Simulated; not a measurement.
Relax this structure to zero stress and force, keeping its symmetry:

```xyz
6
Lattice="-3.6814 3.6814 2.8525 3.6814 -3.6814 2.8525 3.6814 3.6814 -2.8525" Properties=species:S:1:pos:R:3 pbc="T T T"
Na    4.9521    1.2708    0.0000
Na    2.4106    1.2708    2.8525
Na   -1.2708    2.4106    2.8525
Na    1.2708    2.4106    0.0000
Au    0.0000    0.0000    4.2787
Au    0.0000    0.0000    1.4262
```

All numbers below come from DFT PBE+D3(BJ), scalar-relativistic, plane waves, PAW.

Cutoff 420 eV; k points 8×8×8 on the computed 6-atom cell (Γ-centred); Gaussian smearing, width 0.10 eV; no spin polarisation.

**Question.** What does it relax to?

**Answer.** The volume drops by 1.88 Å³/atom to 23.89 Å³/atom, and the energy falls by 10.9 meV/atom. Final structure:
```cif
data_structure
_symmetry_space_group_name_H-M 'I4/mcm'
_symmetry_Int_Tables_number 140
_cell_length_a 7.1472
_cell_length_b 7.1472
_cell_length_c 5.6126
_cell_angle_alpha 90.000
_cell_angle_beta 90.000
_cell_angle_gamma 90.000
_cell_volume 286.70
loop_
_atom_site_label
_atom_site_type_symbol
_atom_site_symmetry_multiplicity
_atom_site_Wyckoff_symbol
_atom_site_fract_x
_atom_site_fract_y
_atom_site_fract_z
_atom_site_occupancy
Na1 Na 8 h 0.16806 0.66806 0.00000 1
Au1 Au 4 a 0.00000 0.00000 0.25000 1
```

Course of the relaxation (steps run on the plane waves of an earlier cell, and the basis is chosen afresh near the end, so energy and pressure can step there; trial steps that raised the energy were taken back; energies are free energies):

```csv
step,E − E_final (meV/atom),largest force component (eV/Å),P (GPa),V (Å³/atom)
1,10.9,0.005,-1.73,25.77
2,1.8,0.012,-0.67,24.62
3,-0.2,0.003,0.10,23.81
4,-0.2,0.000,0.00,23.89
5,0.0,0.000,0.01,23.89
```

Spin–orbit coupling is left out, which can shift energies with elements as heavy as these.

Cost: a run of the PBE+D3(BJ) cell relaxation behind this (6 atoms in its input) took 25 s on one thread of AMD EPYC 9R45 (Zen 5), with a peak memory of 0.64 GiB. Command: `dft run input.yaml --threads 1 --pin off --max-ram 2560MiB --backend cpu --events-out ev --progress --plain --runs-dir out`. The host was shared with other jobs. The program was a development build.
